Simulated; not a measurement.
**Trial structures of TiCl3: starts and ends**

These are results of DFT PBE, scalar-relativistic, plane waves, PAW, not measurements. All cells share a 420 eV cutoff and Γ-centred k meshes spaced at most about 0.3 Å⁻¹ (about 0.25 or finer for metals, 2π included). Collinear spin in cells that started with moments and kept them past the coarse steps, no spin elsewhere.

Each guess was relaxed in cell and atoms at zero pressure, within the symmetry of its start. These are static total energies at zero pressure. Coordination counts Cl atoms around Ti (those within 1.25 times the shortest such distance or 1.15 times the sum of covalent radii; a plus sign parts nearer from farther groups).

| guess | made from | start group | V start (Å³/atom) | end group | V end (Å³/atom) | coordination at the end | gap on mesh (eV) | largest moment (μB) | E over the lowest end (meV/atom) |
| --- | --- | --- | --- | --- | --- | --- | --- | --- | --- |
| 1 | random cell | P4/mmm | 27.7 | P4/mmm | 30.2 | Ti 2+4 | 0 | 0.7 | 320 |
| 2 | a cell as deposited in COD | R-3 | 24.0 | R-3 | 27.4 | Ti 6 | 0 | 0.8 | 28 |
| 3 | random cell | I4/mmm | 24.3 | ? | ? | ? | ? | ? | ? |
| 4 | a cell as deposited in COD | P6_3/mcm | 24.8 | P6_3/mcm | 31.1 | Ti 6 | 0 | 0.1 | 0 |

Guess 3 as it starts:

Space group I4/mmm (No. 139). a = 5.838 Å, b = 5.838 Å, c = 5.701 Å, α = 90.00°, β = 90.00°, γ = 90.00°
| atom | site | symmetry | x | y | z |
| --- | --- | --- | --- | --- | --- |
| Ti | 2a | 4/mmm | 0.0000 | 0.0000 | 0.0000 |
| Cl | 4c | mmm. | 0.0000 | 0.5000 | 0.0000 |
| Cl | 2b | 4/mmm | 0.0000 | 0.0000 | 0.5000 |

Question: Fill in the missing row: what does this guess relax into, and where does it rank?

Answer: It ends in space group I4/mmm (No. 139), with a = 6.155 Å, c = 5.008 Å, 23.7 Å³/atom and no gap, with moments up to 1.5 μB. It lies 1.26 eV/atom over the lowest end, above guess 1 and so the highest of the set. Counting Cl atoms around Ti, this end has Ti 2+4 and the lowest (guess 4) has Ti 6.

```yaml
crystal:
  lattice:
    - [-3.07728, 3.07728, 2.50401]
    - [3.07728, -3.07728, 2.50401]
    - [3.07728, 3.07728, -2.50401]
  atoms:
    - { symbol: Ti, position: [0.00000, 0.00000, 0.00000] }
    - { symbol: Cl, position: [0.50000, 0.00000, 0.50000] }
    - { symbol: Cl, position: [0.00000, 0.50000, 0.50000] }
    - { symbol: Cl, position: [0.50000, 0.50000, 0.00000] }
```

The zero of energy is the elements' standard structures at the same level (Cl₂ as a molecule); no fitted shifts are applied.

Question: Is the lowest end bound against the elements?

Answer: Yes: its formation energy is −1.68 eV/atom. Whether it is stable depends on the other phases of the system, which aren't compared here.

Weakly bound directions are ill-defined at this level, which has no dispersion term (P6_3/mcm, R-3, P4/mmm), and this can change margins and order among such cells. In such compounds of Ti a zero gap at this level may well be an artefact, since no Hubbard U is applied. Another magnetic order may lie lower. Cells relaxed within their symmetry can be saddle points. Some types were kept out of the candidates beforehand, so the set may lack a known form.

Six comparable Ti–Cl contacts go with the two low ends and a split 2+4 shell with the two high ones, but the split alone can't explain the 1.26 eV/atom of guess 3, since guess 1 shares it at 320 meV/atom. In guess 3, the 4c chlorines stack in columns only half of c apart, far inside a normal nonbonded Cl···Cl contact, so repulsion between filled chloride shells probably accounts for much of the penalty.

The order of the two lowest ends disagrees with experiment: the chain form, P6_3/mcm, is known to convert on heating to the layered forms, the more stable ones, yet here it lies 28 meV/atom below layered R-3. Its face-sharing octahedra let the single d electron of Ti(III) delocalise along the chain, in keeping with its small moment. A semilocal functional may overstabilise this metal–metal bonding relative to the more localised electrons of the layers; missing dispersion, which would probably favour the denser layered cell, is an equally possible cause.

Time and hardware: 4 of the runs behind this (PBE cell relaxation; inputs of 4 to 8 atoms) took 78 s to 2.5 min of wall time each, on one thread of Intel Xeon 6975P-C (Granite Rapids). Launch command: `dft run input.yaml --threads 1 --pin off --max-ram 2560MiB --backend cpu --events-out ev --progress --plain --runs-dir out`. The hosts were shared, so the times are rough. The program was a development build.
